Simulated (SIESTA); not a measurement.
MnAu under changes of volume

One of the cells (16.827 Å³/atom); the others are scaled copies at fixed shape and fractional positions:

```
CELL_PARAMETERS angstrom
3.18872 0.00000 0.00000
0.00000 3.18872 0.00000
0.00000 0.00000 3.30986
ATOMIC_POSITIONS crystal
Au 0.00000 0.00000 0.00000
Mn 0.50000 0.50000 0.50000
```

The cell comes from a database or a generator and needn't be the stable form of this composition.

| Quantity | Value |
| --- | --- |
| Program | SIESTA 5.4.2 |
| Functional | PBEsol |
| Potentials or basis | PseudoDojo 0.4 standard (PBEsol files) |
| Basis | DZP (energy shift 0.003 Ry; two zetas on semicore shells) |
| Grid cutoff | 800 Ry |
| Energy shift | 0.003 Ry |
| k mesh | 6 × 6 × 6 |
| Occupations | fermi-dirac, width 0.05 eV |
| Spin | collinear spin, ferromagnetic start |
| Starting moments | [0.0, 4.0] μB |

| volume (Å³/atom) | energy over the lowest point (meV/atom) | pressure (GPa) | moment (μB per cell) |
| --- | --- | --- | --- |
| 15.818 | 0.00 | 0.0 | 4.00 |
| 16.154 | 2.28 | -2.2 | 4.10 |
| 16.491 | 8.86 | -4.5 | 4.15 |
| 16.827 | 20.55 | -6.8 | 4.18 |
| 17.164 | ? | ? | ? |
| 17.500 | 57.11 | -10.4 | 4.24 |
| 17.837 | 80.70 | -12.0 | 4.28 |

Question: What does the run at 17.164 Å³/atom give?

Answer: Energy over the lowest point 36.90 meV/atom; pressure -8.7 GPa; moment 4.21 μB per cell.

Worked out: A Birch-Murnaghan fit of order 3 (a polynomial in V^(-2/3)) to the other rows has its minimum at 15.87 Å³/atom with B0 = V·E''(V) = 122 GPa (rough, since the energies scatter) at fixed shape and positions, which overstates the stiffness. It gives 36.80 meV/atom at 17.164 Å³/atom, against the run's 36.90, and -dE/dV = -8.6 GPa, against -8.7. A parabola through the other rows of the moment, of slope 0.0951 μB per Å³/atom there, gives 4.23 μB, against the run's 4.21.

Energies are extrapolated to zero smearing.

Caveats: short orbitals over semicore shells can move pressures by several GPa; the basis of atomic orbitals isn't converged, which shifts pressures, moduli and gaps.

Timing: 7 timed runs behind this (PBEsol single point; inputs of 2 atoms) took 54 to 64 s of wall time each (median 60 s), on one thread of Arm Neoverse V2. Launch command of the longest: `siesta MnAu.fdf > MnAu.out 2>&1`. The hosts were shared, so the times are rough.
